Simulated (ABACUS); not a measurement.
Crystal: ErSb.

```
Er Sb
1.0
     0.00000    3.05300    3.05300
     3.05300    0.00000    3.05300
     3.05300    3.05300    0.00000
Er Sb
1 1
Cartesian
  0.0000 0.0000 0.0000
  3.0530 3.0530 3.0530
```

- Program: ABACUS 3.10.1
- Task: single point
- Functional: PBE
- Potentials or basis: PseudoDojo NC SR 0.4.1 PBE standard, lanthanides 3+ (f in core)
- Cutoff: 1102 eV
- Density cutoff: 4408 eV
- Basis: plane waves
- k mesh: 8 × 8 × 8
- Occupations: fermi-dirac, width 0.05 eV
- Spin: collinear spin, ferromagnetic start
- Starting moments: [1.0, 1.0] μB

On this cell: largest force zero by symmetry; net moment 0.00 μB per cell; band gap on the k mesh none (metal or under the smearing width).

The same run follows on a disturbed copy (atoms moved at random, drawn with an rms of 0.05 Å):

```
Er Sb
1.0
     0.00000    3.05300    3.05300
     3.05300    0.00000    3.05300
     3.05300    3.05300    0.00000
Er Sb
1 1
Direct
  0.99744 0.99009 0.01545
  0.49758 0.50500 0.48868
```

What changes?

The energy (extrapolated to zero smearing) moves by +13.3 meV/atom; largest force 0.531 eV/Å; net moment 0.00 μB per cell; band gap on the k mesh none (metal or under the smearing width).

Forces on the atoms (eV/Å):
```
Er  -0.189 -0.434  0.241
Sb   0.189  0.434 -0.241
```

Caveats: the magnetic or orbital state may not be the lowest; all typed moments are zero, and the program then starts from 1 μB on every atom; spin-orbit coupling is left out, which moves the levels of the heavy elements; the 4f electrons are frozen in the core as for a trivalent ion, so they carry no moment and show no levels; there are fewer bands than atomic start orbitals, so a level may be missed at k points of high symmetry (some runs).

Timing: of two timed runs behind this (PBE single point; inputs of 2 atoms), the shorter took 32 s of wall time and the longer 4.1 min, on 4 MPI ranks of Intel Xeon Platinum 8259CL (Skylake/Cascade Lake). Launch command: `OMP_NUM_THREADS=1 mpirun -np 4 abacus > log`. The hosts were shared with other jobs.
